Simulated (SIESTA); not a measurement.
Write the native input for SIESTA 5.4.2 that does the following.

```yaml
Task: single point
Functional: PBE
Potentials_or_basis: PseudoDojo 0.4 standard (PBE files)
Basis: DZP (energy shift 0.003 Ry; two zetas on semicore shells)
Grid_cutoff: 800 Ry
Energy_shift: 0.003 Ry
k_mesh: 7 × 7 × 5
Occupations: fermi-dirac, width 0.05 eV
Spin: no spin polarisation
```

Nb2O5:

```
Nb O
1.0
     3.09110   -2.62631    0.00000
     3.09110    2.62631    0.00000
    -2.80016    0.00000    5.13074
Nb O
2 5
Direct
  0.14808 0.22711 0.30113
  0.78005 0.84879 0.71311
  0.36001 0.80000 0.34246
  0.76480 0.89422 0.04044
  0.11235 0.23394 0.96140
  0.20722 0.63827 0.65076
  0.72255 0.29593 0.50544
```

The cell comes from a database or a generator and needn't be the stable form of this composition.

The cell isn't the ideal one: atoms moved at random, drawn with an rms of 0.05 Å.

These files were run (other wordings do the same):

Nb2O5.fdf

```
SystemName                      Nb2O5
SystemLabel                     Nb2O5
NumberOfSpecies                 2
NumberOfAtoms                   7
%block ChemicalSpeciesLabel
  1  41 Nb
  2   8 O
%endblock ChemicalSpeciesLabel

LatticeConstant                 1.0 Ang
%block LatticeVectors
     3.0911020000    -2.6263060000     0.0000000000
     3.0911020000     2.6263060000     0.0000000000
    -2.8001590000     0.0000000000     5.1307430000
%endblock LatticeVectors
AtomicCoordinatesFormat         Fractional
%block AtomicCoordinatesAndAtomicSpecies
     0.1480780000     0.2271080000     0.3011340000  1  Nb
     0.7800480000     0.8487890000     0.7131110000  1  Nb
     0.3600080000     0.8000010000     0.3424600000  2  O
     0.7647980000     0.8942220000     0.0404360000  2  O
     0.1123540000     0.2339360000     0.9613960000  2  O
     0.2072180000     0.6382740000     0.6507560000  2  O
     0.7225520000     0.2959330000     0.5054440000  2  O
%endblock AtomicCoordinatesAndAtomicSpecies

%block kgrid.MonkhorstPack
    7   0   0  0.0
    0   7   0  0.0
    0   0   5  0.0
%endblock kgrid.MonkhorstPack
XC.Functional                   GGA
XC.Authors                      PBE
PAO.BasisSize                   DZP
PAO.EnergyShift                 0.003 Ry
Mesh.Cutoff                     800 Ry
OccupationFunction              FD
ElectronicTemperature           0.05 eV
MaxSCFIterations                120
SCF.MustConverge                false
SCF.Mixer.Method                Pulay
SCF.Mixer.Weight                0.25
SCF.Mixer.History               8
SCF.DM.Tolerance                5.0e-05
SCF.H.Tolerance                 1.0e-03 eV
WriteForces                     true
Charge.Mulliken                 end
%block PAO.Basis
  Nb 5
  n=4 0 2
    3.366 0.000
  n=5 0 2
    9.205 0.000
  n=4 1 2
    3.905 0.000
  n=5 1 1
    9.205
  n=4 2 2
    7.356 0.000
%endblock PAO.Basis
```

Potentials or basis: PseudoDojo 0.4 standard (PBE files), DZP (energy shift 0.003 Ry; two zetas on semicore shells).

The run is started by

```sh
$ siesta < Nb2O5.fdf > Nb2O5.out 2>&1
```

Results of the run:

The pressure is 4.0 GPa. The largest force is 1.582 eV/Å and the band gap on the k mesh is 1.80 eV, indirect (least direct gap 2.32 eV).

Caveat: an odd mesh through Γ misses points on the zone boundary, where band edges often lie; the basis of atomic orbitals isn't converged, which shifts pressures, moduli and gaps.

Run time: 2.3 min on 1 thread of Arm Neoverse V2, on a shared host, peak memory 0.55 GiB.
